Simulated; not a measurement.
## PHPbO₄, one structure, two calculations

Cell: a computed structure from the Materials Project (it need not be an observed phase).

```
H P Pb O
1.0
     4.79698    0.00000    0.00000
     0.00000    6.66602    0.00000
    -0.71908    0.00000    5.80659
H P Pb O
2 2 2 8
Direct
  0.00000 0.00000 0.50000
  0.00000 0.00000 0.00000
  0.00000 0.71130 0.25000
  0.00000 0.28870 0.75000
  0.50000 0.30055 0.25000
  0.50000 0.69945 0.75000
  0.75791 0.58128 0.12864
  0.24209 0.41872 0.87136
  0.24209 0.58128 0.37136
  0.75791 0.41872 0.62864
  0.88220 0.84669 0.43450
  0.11780 0.15330 0.56550
  0.11780 0.84669 0.06550
  0.88220 0.15330 0.93450
```

Sites (sets of like atoms) are named by element and the number of their first atom in this list.

First run. All values are calculated (DFT, PBE, plane waves and PAW, scalar-relativistic, 420 eV cutoff, Γ-centred 4×3×4 k-points, Fermi–Dirac smearing 0.02 eV), not measured.

```csv
site,atom,V_zz (10²¹ V/m²),η
H,1,0.52,0.42
P,3,1.06,0.45
Pb,5,-17.03,0.60
O7,7,9.22,0.65
O11,11,9.51,0.54
```

Second run. The same atoms and settings, except that the functional is r2SCAN and the cutoff is 500 eV.

**Question.** What does the second run give?

**Answer.** 

```csv
site,atom,V_zz,η,change of V_zz
H,1,0.38,0.60,-0.14
P,3,1.11,0.47,+0.05
Pb,5,-18.49,0.52,-1.46
O7,7,9.40,0.62,+0.18
O11,11,9.70,0.53,+0.19
```

The largest change of V_zz is on Pb, from -17.03 to -18.49. In per cent, |V_zz| changes by -27 on H, +5 on P, +9 on Pb, +2 on O (all sites that start above 0.5). Where |V_zz| stays above 0.1, η moves most on H, from 0.42 to 0.60.

Spin–orbit coupling is left out, which by the program's warning shifts gradients at and beside heavy atoms such as Pb by some per cent, and by up to a factor of two.
For the second run: At this cell the principal stresses reach 5 GPa in size with r2SCAN, which can matter for small gradients. The largest force is 0.4 eV/Å, so the atoms aren't at the calculated equilibrium and relaxing them would move these values.

Of two timed runs behind this (inputs of 14 atoms), the shorter took 19 s of wall time and the longer 38 s, on one thread of Intel Xeon Platinum 8259CL (Skylake/Cascade Lake). Launch command: `dft run input.yaml --threads 1 --pin off --max-ram 2560MiB --backend cpu --events-out ev --progress --plain --runs-dir out`. The hosts were shared, so the times are rough. The program was a development build.
